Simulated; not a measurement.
**Sr3SnO under changes of volume**

One of the cells (26.844 Å³/atom); the others are scaled copies at fixed shape and fractional positions:

```
Sn Sr O
1.0
     5.12000    0.00000    0.00000
     0.00000    5.12000    0.00000
     0.00000    0.00000    5.12000
Sn Sr O
1 3 1
Cartesian
  0.0000 0.0000 0.0000
  2.5600 2.5600 0.0000
  2.5600 0.0000 2.5600
  0.0000 2.5600 2.5600
  2.5600 2.5600 2.5600
```

```yaml
Program: an electronic-structure code
Functional: PBEsol
Dispersion: D3(BJ)
Potentials_or_basis: built-in PAW
Cutoff: "420 eV (not typed: the program's choice for these potentials)"
k_mesh: 5 × 5 × 5
Occupations: fermi-dirac, width 0.05 eV
Spin: no spin polarisation
```

| volume (Å³/atom) | energy over the lowest point (meV/atom) | pressure (GPa) |
| --- | --- | --- |
| 25.233 | 0.00 | 0.2 |
| 25.770 | 1.32 | -0.9 |
| 26.307 | 6.06 | -1.9 |
| 26.844 | 13.93 | -2.8 |
| 27.380 | 24.57 | -3.6 |
| 27.917 | 37.71 | -4.3 |
| 28.454 | ? | ? |

Q: What does the run at 28.454 Å³/atom give?

A: Energy over the lowest point 53.03 meV/atom; pressure -4.9 GPa.

Worked out: A Birch-Murnaghan fit of order 3 (a polynomial in V^(-2/3)) to the other rows has its minimum at 25.31 Å³/atom with B0 = V·E''(V) = 53 GPa and B' = 4.1. It gives 53.12 meV/atom at 28.454 Å³/atom, against the run's 53.03, and -dE/dV = -4.9 GPa, against -4.9.

Energies are extrapolated to zero smearing.

Caveats: pairwise dispersion overbinds metals, which lowers pressure and volume; the PAW data sets come from PBE, with cores solved anew for the run's functional, which leaves a small shift of forces and pressure.

Timing: 7 timed runs behind this (PBEsol+D3(BJ) single point; inputs of 5 atoms) needed 1.4 to 1.9 s of wall time each (median 1.4 s), on 2 threads of Arm Neoverse V2. Launch command: `dft run input.yaml --threads 2 --pin off --max-ram 5120MiB --backend cpu --events-out ev --progress --plain --runs-dir out`. The hosts were shared, and the program was a development build.
